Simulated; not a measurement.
LaSBr with basis.ecutwfc changed

Level of theory: PBEsol, no spin polarisation, scalar-relativistic; plane waves to 420 eV (PAW set soft_2), k-mesh 4×4×4. These are the settings of the reference run.

Cell:

```cif
data_structure
_symmetry_space_group_name_H-M 'P 1'
_symmetry_Int_Tables_number 1
_cell_length_a 7.1167
_cell_length_b 7.1083
_cell_length_c 6.9587
_cell_angle_alpha 90.000
_cell_angle_beta 100.182
_cell_angle_gamma 90.000
_cell_volume 346.48
loop_
_atom_site_label
_atom_site_type_symbol
_atom_site_fract_x
_atom_site_fract_y
_atom_site_fract_z
_atom_site_occupancy
Br1 Br 0.91507 0.38445 0.71193 1
Br2 Br 0.08493 0.61555 0.28807 1
Br3 Br 0.08493 0.88445 0.78807 1
Br4 Br 0.91507 0.11555 0.21193 1
La1 La 0.68414 0.03370 0.79043 1
La2 La 0.31586 0.96630 0.20957 1
La3 La 0.31586 0.53370 0.70957 1
La4 La 0.68414 0.46630 0.29043 1
S1 S 0.45145 0.25729 0.99134 1
S2 S 0.54855 0.74271 0.00866 1
S3 S 0.54855 0.75729 0.50866 1
S4 S 0.45145 0.24271 0.49134 1
```

The reference run of this cell is solved again as a single point with these keys changed:

| key | reference run | changed run |
| --- | --- | --- |
| basis.ecutwfc | 420 | 350 eV |

Task: How does the changed run end?

Result: 

```
                                    quantity  reference run  changed run
energy, changed less reference (meV an atom)              0          2.1
                              pressure (GPa)            0.0          0.0
                        largest force (eV/Å)           0.00         0.00
                        gap on the mesh (eV)           2.58         2.58
```

The energy moves by 2.1 meV an atom (0.03 eV for the cell). It took 7 iterations from the trained starting density.

Caveats: a single point, atoms not relaxed again; semilocal functionals make gaps too small and can close them; the changed cutoff lies under the advised one, so the shift is an error of the basis.

Timing: of two timed runs behind this (inputs of 12 atoms), the shorter took 3.2 s of wall time and the longer 30 s, on 8 threads of AMD EPYC 9R45 (Zen 5). For example: PBEsol cell relaxation, 30 s. Launch command: `dft run input.yaml --threads 8 --pin off --max-ram 14336MiB --backend cpu --events-out ev --progress --plain --runs-dir out`. The hosts were shared with other jobs. The program was a development build.
